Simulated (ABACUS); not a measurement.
The system is CeH2.

```
Ce H
1.0
     0.00000    2.79500    2.79500
     2.79500    0.00000    2.79500
     2.79500    2.79500    0.00000
Ce H
1 2
Cartesian
  0.0000 0.0000 0.0000
  4.1925 4.1925 4.1925
  1.3975 1.3975 1.3975
```

| Quantity | Value |
| --- | --- |
| Program | ABACUS 3.10.1 |
| Task | single point |
| Functional | PBE |
| Potentials or basis | PseudoDojo NC SR 0.4.1 PBE standard, lanthanides 3+ (f in core) |
| Cutoff | 993 eV |
| Density cutoff | 3973 eV |
| Basis | plane waves |
| k mesh | 8 × 8 × 8 |
| Occupations | fermi-dirac, width 0.05 eV |
| Spin | collinear spin, ferromagnetic start |
| Starting moments | [1.0, 1.0, 1.0] μB |

On this cell: largest force zero by symmetry; net moment 0.00 μB per cell; band gap on the k mesh none (metal or under the smearing width).

The same run follows on a disturbed copy (atoms moved at random, drawn with an rms of 0.05 Å):

```
Ce H
1.0
     0.00000    2.79500    2.79500
     2.79500    0.00000    2.79500
     2.79500    2.79500    0.00000
Ce H
1 2
Direct
  0.00617 0.00527 0.99490
  0.75295 0.75465 0.74643
  0.25087 0.25456 0.26472
```

What changes?

The energy (extrapolated to zero smearing) moves by +2.6 meV/atom; largest force 0.227 eV/Å; net moment 0.00 μB per cell; band gap on the k mesh none (metal or under the smearing width).

Forces in eV/Å, atoms in the order of the input:
```
Ce   0.144  0.096 -0.085
H    0.026  0.041  0.021
H   -0.170 -0.136  0.063
```

Caveats: the magnetic or orbital state may not be the lowest; all typed moments are zero, and the program then starts from 1 μB on every atom; spin-orbit coupling is left out, which moves the levels of the heavy elements; the 4f electrons are frozen in the core as for a trivalent ion, so they carry no moment and show no levels.

Time and hardware: of two timed runs behind this (PBE single point; inputs of 3 atoms), the shorter took 29 s of wall time and the longer 3 min, on 4 MPI ranks of AMD EPYC 7R13 (Zen 3). Launch command: `OMP_NUM_THREADS=1 mpirun -np 4 abacus > log`. The hosts were shared, so the times are rough.
